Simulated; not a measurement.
## MnO: the effect of functional

Crystal: MnO.

```
CELL_PARAMETERS angstrom
0.00000 2.17851 2.17851
2.17851 0.00000 2.17851
2.17851 2.17851 0.00000
ATOMIC_POSITIONS crystal
Mn 0.00000 0.00000 0.00000
O 0.50000 0.50000 0.50000
```

The cell is a database's computed one.

The cell isn't the ideal one: volume scaled by 0.94.

Alike in all runs:

| Quantity | Value |
| --- | --- |
| Program | unnamed code |
| Task | single point |
| Potentials or basis | all-electron LAPW, scalar-relativistic |
| Basis error allowed | 0.001 eV/atom |
| k mesh | 10 × 10 × 10 |
| Occupations | fermi-dirac, width 0.05 eV |
| Spin | collinear spin, ferromagnetic start |
| Starting moments | [4.0, 0.0] μB |

| functional | cutoff | pressure (GPa) | moment (μB) |
| --- | --- | --- | --- |
| LDA | 338 eV (chosen from the basis error) | -12.4 | 4.36 |
| PBEsol | 339 eV (chosen from the basis error) | ? | ? |
| r2SCAN | 339 eV (chosen from the basis error) | 11.1 | 4.97 |

Question: What does the run with functional PBEsol give?

Answer: Pressure -2.1 GPa; moment 4.53 μB.

Caveats: a cell with one magnetic atom can't hold antiferromagnetic order, which such compounds often take.

Wall time of the runs with 2 atoms in the input: PBEsol single point, 8.3 s on 2 threads of Arm Neoverse V2; LDA single point, 17 s on 2 threads of Arm Neoverse N1; r2SCAN single point, 32 s on 2 threads of Arm Neoverse N1. Each time covers all that its run computed. The hosts were shared, so the times are rough. The program was a development build.
